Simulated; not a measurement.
**CuAgS: computed DOS**

```
CELL_PARAMETERS angstrom
2.02950 -3.30850 0.00000
2.02950 3.30850 0.00000
0.00000 0.00000 7.96700
ATOMIC_POSITIONS crystal
Cu 0.56720 0.43280 0.24860
Cu 0.43280 0.56720 0.74860
Ag 0.00500 0.99500 0.50000
Ag 0.99500 0.00500 0.00000
S 0.21410 0.78590 0.24840
S 0.78590 0.21410 0.74840
```

The conventional cell has a = 4.059 Å, b = 6.617 Å, c = 7.967 Å, α = 90.00°, β = 90.00°, γ = 90.00°. Cu (atom 1) has 3 S at 2.25 to 2.34 Å as nearest neighbours. Around Ag (atom 3) lie 2 S at 2.44 to 2.45 Å. S (atom 5) has 3 Cu at 2.25 to 2.34 Å and 2 Ag at 2.44 to 2.45 Å as nearest neighbours.

The cell is a measured one (Crystallography Open Database entry 9011275); the temperature and pressure of the measurement aren't taken into account, and nothing was relaxed.

Method: DFT, PBE, all-electron LAPW, scalar-relativistic.

Settings: a Γ-centred 10×10×5 k mesh, Fermi–Dirac smearing of 0.08 eV, basis error target 1 meV/atom, no spin polarisation.

States per eV and cell, averaged over 0.6 eV, from -5.9 to 3.5 eV, with energies (bin centres) from the valence-band top; empty bins are left out. The partial columns, the largest 5 alone, are projections on Löwdin-orthogonalised atomic shells (those that the program's projection atoms carry: the occupied ones and, for some elements, an empty d or f shell; other empty shells have no column), summed over atoms of an element. Weights on diffuse s and p shells depend on that basis and aren't pure angular character.

| E (eV) | total | Cu 3d | Ag 4d | S 3p | Ag 5s | Cu 4s |
| --- | --- | --- | --- | --- | --- | --- |
| -5.7 | 5.01 | 0.51 | 1.98 | 2.20 | 0.08 | 0.14 |
| -5.1 | 6.29 | 0.75 | 2.82 | 2.48 | 0.13 | 0.03 |
| -4.5 | 11.38 | 1.10 | 9.26 | 0.70 | 0.15 | 0.06 |
| -3.9 | 15.55 | 2.23 | 11.11 | 1.80 | 0.17 | 0.10 |
| -3.3 | 6.03 | 2.26 | 2.54 | 0.70 | 0.42 | 0.04 |
| -2.7 | 14.22 | 12.80 | 0.81 | 0.18 | 0.14 | 0.14 |
| -2.1 | 8.47 | 6.49 | 0.62 | 0.76 | 0.12 | 0.21 |
| -1.5 | 6.95 | 3.79 | 0.72 | 1.83 | 0.23 | 0.13 |
| -0.9 | 3.44 | 1.60 | 0.30 | 1.18 | 0.15 | 0.06 |
| -0.3 | 0.85 | 0.38 | 0.03 | 0.35 | 0.02 | 0.02 |
| 0.9 | 0.86 | 0.06 | 0.03 | 0.11 | 0.15 | 0.04 |
| 1.5 | 2.43 | 0.14 | 0.09 | 0.47 | 0.62 | 0.21 |
| 2.1 | 2.38 | 0.10 | 0.08 | 0.50 | 0.61 | 0.33 |
| 2.7 | 1.54 | 0.04 | 0.04 | 0.23 | 0.36 | 0.34 |
| 3.3 | 3.01 | 0.05 | 0.05 | 0.38 | 0.73 | 0.47 |

(1) Where is the centre of the filled Cu 3d states between -14 eV and the top of the filled states?

## Answers

(1) -2.65 eV from the valence-band top.

Time and hardware: the run behind this (6 atoms in its input) took 3.7 min of wall time on 2 threads (processor not recorded). The program was a development build.
